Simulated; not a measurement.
Comparing structures of ZrBi2

All numbers below come from DFT PBE, scalar-relativistic, plane waves, PAW. All cells share a 420 eV cutoff and Γ-centred k meshes spaced at most 0.3 Å⁻¹ (0.19 for metals, 2π included).

These are static lattice energies at zero pressure. The comparison covers the computed candidates alone. For metals, differences of a few meV/atom aren't resolved. Spin–orbit coupling is left out.  Against the elements the lowest lies at -0.30 eV/atom.

3 of the 3 relaxed structures, chosen for unlike contacts. Contacts of a pair count up to 1.25 times its shortest distance.

| cell | type or group | contacts | shortest Zr–Bi (Å) | V (Å³/atom) | gap on mesh (eV) | ΔE (meV/atom) |
| --- | --- | --- | --- | --- | --- | --- |
| A | fluorite | Zr: 8 Bi; Bi: 4 Zr + 6 Bi | 3.14 | 31.76 | 0.00 | 352 |
| B | MoSi2 (C11b) | Zr: 4 Zr + 10 Bi; Bi: 5 Zr + 9 Bi | 3.20 | 26.36 | 0.00 | 56 |
| C | Pnnm | Zr: 2.5 Zr + 8.5 Bi; Bi: 4.2 Zr + 6 Bi | 3.05 | 27.57 | 0.00 | 0 |

Q: With H = E + PV at fixed volumes, which structure takes over first under pressure?

A: Enthalpies over C in meV/atom, with 1 GPa Å³ = 6.24 meV:

```json
{"P (GPa)": "0", "B": "56", "A": "352"}
{"P (GPa)": "4", "B": "26", "A": "457"}
{"P (GPa)": "12", "B": "-34", "A": "667"}
```

B (MoSi2 (C11b)) is the only denser one, so it alone can cross, at 56 / (6.24 × 1.21) = 7.5 GPa. This holds only while the pressure stays small beside the bulk moduli; compression, and phases that weren't computed, would shift it.

Timing: 7 of the runs behind this (inputs of 2 to 24 atoms) took 11 s to 19 min of wall time each (median 36 s), on 1 to 4 threads of Arm Neoverse V2 or Intel Xeon 6975P-C (Granite Rapids), where recorded. Launch command of the longest: `dft run input.yaml --threads 4 --pin off --max-ram 10240MiB --backend cpu --events-out ev --progress --plain --runs-dir out`. Some hosts were shared, and the program was a development build.
